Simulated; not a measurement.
# 128-atom supercell of zincblende GaP

What do PBEsol, HSE06 and r²SCAN give for the perfect crystal in this cell, and at what cost?

All numbers are computed with an electronic-structure code (PAW, plane waves).

### Step 1. The system as built

128 atoms (64 Ga, 64 P); a = 15.382 Å, b = 15.382 Å, c = 15.382 Å, α = 60.00°, β = 60.00°, γ = 60.00°.

The runs, in order: (2) PBEsol single point at the Γ point alone, on 1 × data-centre GPU with 8 threads; (3) HSE06 single point at the Γ point alone, on 1 × data-centre GPU with 8 threads; (4) r²SCAN single point at the Γ point alone, on 1 × data-centre GPU with 8 threads.

### Step 2. PBEsol on the given atoms

in.yaml reads:

```yaml
crystal:
  lattice:
    - [0.000000, 10.876976, 10.876976]
    - [10.876976, 0.000000, 10.876976]
    - [10.876976, 10.876976, 0.000000]
  atoms:
    - { symbol: Ga, position: [0.000000, 0.000000, 0.000000] }
    - { symbol: Ga, position: [0.500000, 0.000000, 0.000000] }
    - { symbol: Ga, position: [0.000000, 0.500000, 0.000000] }
    - { symbol: Ga, position: [0.000000, 0.000000, 0.500000] }
    - { symbol: Ga, position: [0.250000, 0.250000, 0.250000] }
    - { symbol: Ga, position: [0.500000, 0.500000, 0.000000] }
    - { symbol: Ga, position: [0.500000, 0.000000, 0.500000] }
    - { symbol: Ga, position: [0.750000, 0.250000, 0.250000] }
    - { symbol: Ga, position: [0.000000, 0.500000, 0.500000] }
    - { symbol: Ga, position: [0.250000, 0.750000, 0.250000] }
    - { symbol: Ga, position: [0.250000, 0.250000, 0.750000] }
    - { symbol: Ga, position: [0.500000, 0.500000, 0.500000] }
    - { symbol: Ga, position: [0.750000, 0.750000, 0.250000] }
    - { symbol: Ga, position: [0.750000, 0.250000, 0.750000] }
    - { symbol: Ga, position: [0.250000, 0.750000, 0.750000] }
    - { symbol: Ga, position: [0.750000, 0.750000, 0.750000] }
    - { symbol: Ga, position: [0.000000, 0.000000, 0.250000] }
    - { symbol: Ga, position: [0.250000, 0.250000, 0.000000] }
    - { symbol: Ga, position: [0.500000, 0.000000, 0.250000] }
    - { symbol: Ga, position: [0.750000, 0.250000, 0.000000] }
    - { symbol: Ga, position: [0.000000, 0.500000, 0.250000] }
    - { symbol: Ga, position: [0.250000, 0.750000, 0.000000] }
    - { symbol: Ga, position: [0.000000, 0.000000, 0.750000] }
    - { symbol: Ga, position: [0.250000, 0.250000, 0.500000] }
    - { symbol: Ga, position: [0.500000, 0.500000, 0.250000] }
    - { symbol: Ga, position: [0.750000, 0.750000, 0.000000] }
    - { symbol: Ga, position: [0.500000, 0.000000, 0.750000] }
    - { symbol: Ga, position: [0.750000, 0.250000, 0.500000] }
    - { symbol: Ga, position: [0.000000, 0.500000, 0.750000] }
    - { symbol: Ga, position: [0.250000, 0.750000, 0.500000] }
    - { symbol: Ga, position: [0.500000, 0.500000, 0.750000] }
    - { symbol: Ga, position: [0.750000, 0.750000, 0.500000] }
    - { symbol: Ga, position: [0.000000, 0.250000, 0.000000] }
    - { symbol: Ga, position: [0.250000, 0.000000, 0.250000] }
    - { symbol: Ga, position: [0.500000, 0.250000, 0.000000] }
    - { symbol: Ga, position: [0.750000, 0.000000, 0.250000] }
    - { symbol: Ga, position: [0.000000, 0.750000, 0.000000] }
    - { symbol: Ga, position: [0.000000, 0.250000, 0.500000] }
    - { symbol: Ga, position: [0.250000, 0.500000, 0.250000] }
    - { symbol: Ga, position: [0.500000, 0.750000, 0.000000] }
    - { symbol: Ga, position: [0.250000, 0.000000, 0.750000] }
    - { symbol: Ga, position: [0.500000, 0.250000, 0.500000] }
    - { symbol: Ga, position: [0.750000, 0.500000, 0.250000] }
    - { symbol: Ga, position: [0.750000, 0.000000, 0.750000] }
    - { symbol: Ga, position: [0.000000, 0.750000, 0.500000] }
    - { symbol: Ga, position: [0.250000, 0.500000, 0.750000] }
    - { symbol: Ga, position: [0.500000, 0.750000, 0.500000] }
    - { symbol: Ga, position: [0.750000, 0.500000, 0.750000] }
    - { symbol: Ga, position: [0.250000, 0.000000, 0.000000] }
    - { symbol: Ga, position: [0.750000, 0.000000, 0.000000] }
    - { symbol: Ga, position: [0.000000, 0.250000, 0.250000] }
    - { symbol: Ga, position: [0.250000, 0.500000, 0.000000] }
    - { symbol: Ga, position: [0.250000, 0.000000, 0.500000] }
    - { symbol: Ga, position: [0.500000, 0.250000, 0.250000] }
    - { symbol: Ga, position: [0.750000, 0.500000, 0.000000] }
    - { symbol: Ga, position: [0.750000, 0.000000, 0.500000] }
    - { symbol: Ga, position: [0.000000, 0.750000, 0.250000] }
    - { symbol: Ga, position: [0.000000, 0.250000, 0.750000] }
    - { symbol: Ga, position: [0.250000, 0.500000, 0.500000] }
    - { symbol: Ga, position: [0.500000, 0.750000, 0.250000] }
    - { symbol: Ga, position: [0.500000, 0.250000, 0.750000] }
    - { symbol: Ga, position: [0.750000, 0.500000, 0.500000] }
    - { symbol: Ga, position: [0.000000, 0.750000, 0.750000] }
    - { symbol: Ga, position: [0.500000, 0.750000, 0.750000] }
    - { symbol: P, position: [0.062500, 0.062500, 0.062500] }
    - { symbol: P, position: [0.562500, 0.062500, 0.062500] }
    - { symbol: P, position: [0.062500, 0.562500, 0.062500] }
    - { symbol: P, position: [0.062500, 0.062500, 0.562500] }
    - { symbol: P, position: [0.312500, 0.312500, 0.312500] }
    - { symbol: P, position: [0.562500, 0.562500, 0.062500] }
    - { symbol: P, position: [0.562500, 0.062500, 0.562500] }
    - { symbol: P, position: [0.812500, 0.312500, 0.312500] }
    - { symbol: P, position: [0.062500, 0.562500, 0.562500] }
    - { symbol: P, position: [0.312500, 0.812500, 0.312500] }
    - { symbol: P, position: [0.312500, 0.312500, 0.812500] }
    - { symbol: P, position: [0.562500, 0.562500, 0.562500] }
    - { symbol: P, position: [0.812500, 0.812500, 0.312500] }
    - { symbol: P, position: [0.812500, 0.312500, 0.812500] }
    - { symbol: P, position: [0.312500, 0.812500, 0.812500] }
    - { symbol: P, position: [0.812500, 0.812500, 0.812500] }
    - { symbol: P, position: [0.062500, 0.062500, 0.312500] }
    - { symbol: P, position: [0.312500, 0.312500, 0.062500] }
    - { symbol: P, position: [0.562500, 0.062500, 0.312500] }
    - { symbol: P, position: [0.812500, 0.312500, 0.062500] }
    - { symbol: P, position: [0.062500, 0.562500, 0.312500] }
    - { symbol: P, position: [0.312500, 0.812500, 0.062500] }
    - { symbol: P, position: [0.062500, 0.062500, 0.812500] }
    - { symbol: P, position: [0.312500, 0.312500, 0.562500] }
    - { symbol: P, position: [0.562500, 0.562500, 0.312500] }
    - { symbol: P, position: [0.812500, 0.812500, 0.062500] }
    - { symbol: P, position: [0.562500, 0.062500, 0.812500] }
    - { symbol: P, position: [0.812500, 0.312500, 0.562500] }
    - { symbol: P, position: [0.062500, 0.562500, 0.812500] }
    - { symbol: P, position: [0.312500, 0.812500, 0.562500] }
    - { symbol: P, position: [0.562500, 0.562500, 0.812500] }
    - { symbol: P, position: [0.812500, 0.812500, 0.562500] }
    - { symbol: P, position: [0.062500, 0.312500, 0.062500] }
    - { symbol: P, position: [0.312500, 0.062500, 0.312500] }
    - { symbol: P, position: [0.562500, 0.312500, 0.062500] }
    - { symbol: P, position: [0.812500, 0.062500, 0.312500] }
    - { symbol: P, position: [0.062500, 0.812500, 0.062500] }
    - { symbol: P, position: [0.062500, 0.312500, 0.562500] }
    - { symbol: P, position: [0.312500, 0.562500, 0.312500] }
    - { symbol: P, position: [0.562500, 0.812500, 0.062500] }
    - { symbol: P, position: [0.312500, 0.062500, 0.812500] }
    - { symbol: P, position: [0.562500, 0.312500, 0.562500] }
    - { symbol: P, position: [0.812500, 0.562500, 0.312500] }
    - { symbol: P, position: [0.812500, 0.062500, 0.812500] }
    - { symbol: P, position: [0.062500, 0.812500, 0.562500] }
    - { symbol: P, position: [0.312500, 0.562500, 0.812500] }
    - { symbol: P, position: [0.562500, 0.812500, 0.562500] }
    - { symbol: P, position: [0.812500, 0.562500, 0.812500] }
    - { symbol: P, position: [0.312500, 0.062500, 0.062500] }
    - { symbol: P, position: [0.812500, 0.062500, 0.062500] }
    - { symbol: P, position: [0.062500, 0.312500, 0.312500] }
    - { symbol: P, position: [0.312500, 0.562500, 0.062500] }
    - { symbol: P, position: [0.312500, 0.062500, 0.562500] }
    - { symbol: P, position: [0.562500, 0.312500, 0.312500] }
    - { symbol: P, position: [0.812500, 0.562500, 0.062500] }
    - { symbol: P, position: [0.812500, 0.062500, 0.562500] }
    - { symbol: P, position: [0.062500, 0.812500, 0.312500] }
    - { symbol: P, position: [0.062500, 0.312500, 0.812500] }
    - { symbol: P, position: [0.312500, 0.562500, 0.562500] }
    - { symbol: P, position: [0.562500, 0.812500, 0.312500] }
    - { symbol: P, position: [0.562500, 0.312500, 0.812500] }
    - { symbol: P, position: [0.812500, 0.562500, 0.562500] }
    - { symbol: P, position: [0.062500, 0.812500, 0.812500] }
    - { symbol: P, position: [0.562500, 0.812500, 0.812500] }
kpoints:
  mp_grid: { grid: [1, 1, 1] }
hamiltonian:
  xc: pbesol
scf:
  occupations: { method: fermi_dirac, width: 0.01 }
output:
  forces: true
  eigenvalues: true
  stress: true
  populations: true
  eigenstates: { kpoints: [[0, 0, 0]], e_range: [-6.0, 6.0], localisation: true }
```

### Step 3. HSE06 single point

in.yaml: that of step 2 with these lines changed.

```diff
@@ -137,3 +137,3 @@
 hamiltonian:
-  xc: pbesol
+  xc: hse06
 scf:
@@ -143,3 +143,2 @@
   eigenvalues: true
-  stress: true
   populations: true
```

### Step 4. r²SCAN single point

in.yaml: that of step 3 with these lines changed.

```diff
@@ -137,3 +137,3 @@
 hamiltonian:
-  xc: hse06
+  xc: r2scan
 scf:
```

Q: Predict the outcome of this session. Wanted: for each run, top filled to lowest empty; energy; pressure.

The runs gave:

```
 level           time  top filled to lowest empty (eV)  energy (eV/atom)  pressure (GPa)
PBEsol    6.8 s (GPU)                             1.47        -2241.9531            0.44
 HSE06  2.4 min (GPU)                             2.29        -2270.2422               -
r²SCAN     11 s (GPU)                             1.87        -2275.1753               -
```

**Reading.** At the same k points, PBEsol gives a spacing 0.82 eV smaller and r²SCAN gives a spacing 0.42 eV smaller than the 2.29 eV of HSE06. A measured gap of Ga64P64 is 2.34 eV (indirect; 10 K; quoted in “Stacking defects in GaP nanowires: Electronic structure and optical properties”, 2018, arxiv:1810.01194); the PBEsol 1.47 eV misses it by -37.2 %. Other levels miss it by -2 % (HSE06), -20 % (r²SCAN). The calculated gaps hold no lattice vibrations or excitons. The HSE06 single point took about 21 times as long as the PBEsol one on the same kind of device. With one k point the spacing samples only the states that fold onto it, so it can exceed the gap over the zone.

**Sources of the measured values.**

“Stacking defects in GaP nanowires: Electronic structure and optical properties”, 2018, arxiv:1810.01194 quotes, for a bulk crystal of Ga64P64 at 10 K: band gap 2.34 eV (indirect).
